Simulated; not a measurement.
**Structure search for Ni₃Sn₄**

The calculation used DFT PBE, scalar-relativistic, plane waves, PAW. All cells share a 420 eV cutoff and Γ-centred k meshes spaced at most about 0.3 Å⁻¹ (about 0.25 or finer for metals, 2π included). No spin polarisation.

Energies over the elements count from the elements' standard structures at the same level, with no fitted energy shifts. The references include grey tin.

These are static total energies at zero pressure. The comparison covers the computed candidates alone. A magnetic state wasn't ruled out in cells without spin, among them C2/m.

Invented guesses and database cells were relaxed alike, and ends that match in structure were merged. ΔE counts from the first row. Coordination counts all near atoms (those within 1.25 times the shortest distance at each site; a plus sign parts nearer from farther groups; a slash parts the counts of unlike sites). The ends were matched against large subsets of the Crystallography Open Database and the Materials Project, so a missing match doesn't prove that a structure is unreported.

| # | reached from | type and space group | atoms | Å³/atom | coordination | ΔE (meV/atom) | gap on mesh (eV) | in databases |
| --- | --- | --- | --- | --- | --- | --- | --- | --- |
| 1 | a cell as deposited in COD | C2/m (No. 12) | 7 | 18.3 | Ni 8/10, Sn 6/5+2 | 0 | 0.00 | COD |
| 2 | random cell | P6/mmm (No. 191) | 7 | 20.1 | Ni 2/6+6, Sn 2/10 | 551 | 0.00 | no match |
| 3 | random cell | P3m1 (No. 156) | 7 | 24.8 | Ni 5/6, Sn 2+4/23 | 712 | 0.00 | no match |

The lowest: Space group C2/m (No. 12), monoclinic, a = 12.309 Å, b = 4.102 Å, c = 5.271 Å, β = 105.2°. Around Ni on a site of symmetry 2/m lie 6 Sn at 2.56–2.64 Å and 2 Ni at 2.78 Å; around Ni on a site of symmetry m lie 3 Ni at 2.67–2.78 Å and 7 Sn at 2.67–2.77 Å; Sn on its first site has 5 Ni at 2.56–2.70 Å; Sn on its second site has 5 Ni at 2.64–2.77 Å and 1 Sn at 2.99 Å. Its energy over the elements is −0.22 eV/atom. It is a structure that the Crystallography Open Database (COD) lists.

Space group C2/m (No. 12). a = 12.309 Å, b = 4.102 Å, c = 5.271 Å, α = 90.00°, β = 105.17°, γ = 90.00°
```
atom  site  symmetry       x       y       z
  Ni    2a       2/m  0.0000  0.0000  0.0000
  Ni    4i         m  0.2161  0.0000  0.3361
  Sn    4i         m  0.1715  0.0000  0.8119
  Sn    4i         m  0.4275  0.0000  0.6870
```

The second: Space group P6/mmm (No. 191), hexagonal, a = 5.974 Å, c = 4.563 Å. Ni on a site of symmetry -6m2 has 6 Sn at 2.86 Å; Ni on a site of symmetry 6/mmm has 2 Sn at 2.28 Å and 6 Sn at 2.99 Å; Sn on a site of symmetry 6/mmm has 2 Ni at 2.28 Å; around Sn on a site of symmetry mmm lie 6 Ni at 2.86–2.99 Å and 4 Sn at 2.99 Å. Counting all near atoms, the first has Ni 8/10, Sn 6/5+2 and the second has Ni 2/6+6, Sn 2/10. Shaken at random and relaxed again, row 1 came back. Cells without such a test can be saddle points.

```xyz
7
Lattice="5.9738 0.0000 0.0000 -2.9869 5.1735 0.0000 0.0000 0.0000 4.5629" Properties=species:S:1:pos:R:3 pbc="T T T"
Ni    0.0000    3.4490    2.2815
Ni    2.9869    1.7245    2.2815
Ni    0.0000    0.0000    0.0000
Sn    0.0000    0.0000    2.2815
Sn    2.9869    0.0000    0.0000
Sn   -1.4934    2.5867    0.0000
Sn    1.4934    2.5867    0.0000
```

Some candidate types were left out of the draw beforehand, so a known form may be missing.
